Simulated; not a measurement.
# SnS, one cell by several methods

```xyz
2
Lattice="0.0870 2.9435 2.9435 2.9435 0.0870 2.9435 2.9435 2.9435 0.0870" Properties=species:S:1:pos:R:3 pbc="T T T"
Sn    2.9870    2.9870    2.9870
S     0.0000    0.0000    0.0000
```

Atoms are numbered in the order listed.

Conventional cell: a = 4.040 Å, b = 4.040 Å, c = 10.347 Å, α = 90.00°, β = 90.00°, γ = 120.00°. Sn (atom 1) has 6 S at 2.90 Å as nearest neighbours. S (atom 2) has 6 Sn at 2.90 Å as nearest neighbours.

The cell is COD entry 1537798, as deposited and not checked against the literature; nothing was relaxed. The listed cell was then made from it by scaling, straining or moving an atom.

No spin–orbit coupling, which matters for the heavy atoms here.

All numbers are computed: DFT, PBE, PAW with the program's default frozen-core files, scalar-relativistic; DFT, PBE, all-electron PAW with datasets made for the crystal, scalar-relativistic; DFT, PBE, all-electron LAPW, scalar-relativistic.

For PAW: a Γ-centred 9×9×9 k mesh, Fermi–Dirac smearing of 0.03 eV, cutoff 420 eV, no spin polarisation. The crystal-made all-electron datasets (AE datasets) take a cutoff of 260 eV at this cell. LAPW targets a basis error of 0.5 meV/atom. The runs share mesh, smearing and spin set-up. Plane-wave (PAW) pressures include the program's estimate of the Pulay term.

Stress and pressure are positive in compression.

The change that made this cell: equal xy, yz and zx engineering shear strains of +3 %.

No spin–orbit coupling: at heavy atoms the gradients can be off by tens of per cent for that reason.

```csv
quantity,PAW,AE datasets,LAPW
pressure (GPa),1.41,1.41,1.41
stress yz (GPa),-0.62,-0.62,-0.62
stress xz (GPa),-0.62,-0.62,-0.62
stress xy (GPa),-0.62,-0.62,-0.62
field gradient Vzz at Sn1 (10²¹ V/m²),-0.20,-0.22,–
field gradient Vzz at S2 (10²¹ V/m²),0.81,0.81,–
```

PAW's pressure differs from the LAPW value by about 0.01 GPa or less.

Time and hardware: 3 timed runs behind this (inputs of 2 atoms) took 4.2 to 19 s of wall time each, on one thread of Intel Xeon Platinum 8488C (Sapphire Rapids). Launch command: `dft run input.yaml --threads 1 --pin off --max-ram 3072MiB --backend cpu --events-out ev --progress --plain --runs-dir out`. The hosts were shared, so the times are rough. The program was a development build.
